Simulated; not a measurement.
## What DFT gives for BaGaSnH

```yaml
crystal:
  lattice:
    - [4.59558, 0.00000, 0.00000]
    - [-2.29779, 3.97989, 0.00000]
    - [0.00000, 0.00000, 5.34051]
  atoms:
    - { symbol: Ba, position: [0.00000, 0.00000, 0.00000] }
    - { symbol: Ga, position: [0.66670, 0.33330, 0.55090] }
    - { symbol: H, position: [0.66670, 0.33330, 0.87370] }
    - { symbol: Sn, position: [0.33330, 0.66670, 0.44240] }
```

The numbers come from plane-wave PAW DFT: PBE, no spin polarisation, 420 eV, 9×9×6 Γ-centred k points, fermi-dirac occupations (width 0.1 eV). Nothing was relaxed.

Task: Is it stable against the elements?

Result: -0.51 eV an atom against the elements' usual phases (free molecules for gases, crystals otherwise, with no correction for O₂ or N₂), so it is bound against them; other compounds may still compete. Relaxing would lower it.

Task: Metal or insulator? Give the gap.

Result: The gap is 0.24 eV, direct at the points sampled.

Task: Describe some of the short contacts.

Result: Ga–H at 1.72 Å: least valence density 0.55 e/Å³ and ELF 0.52 there. Sn–Ga at 2.72 Å: least valence density 0.33 e/Å³ and ELF 0.60 there. Ba–H at 2.74 Å: least valence density 0.12 e/Å³ and ELF 0.11 there, a closed-shell (ionic or weak) contact. These are pseudo-fields; inside the PAW spheres they differ from the all-electron ones.

Task: How is the charge shared?

Result: Bader charges in e: Ba +1.25, Ga +0.04, Sn -0.74, H -0.54. In the mean Ba gives up most and Sn takes most.

Origin: a database entry at a rescaled volume. Caveats: no spin-orbit coupling, which can shift this gap by tenths of an eV; the gap is not wide against the smearing.

Time and hardware: the run behind this (4 atoms in its input) needed 56 s on one thread (processor not recorded). The program was a development build.
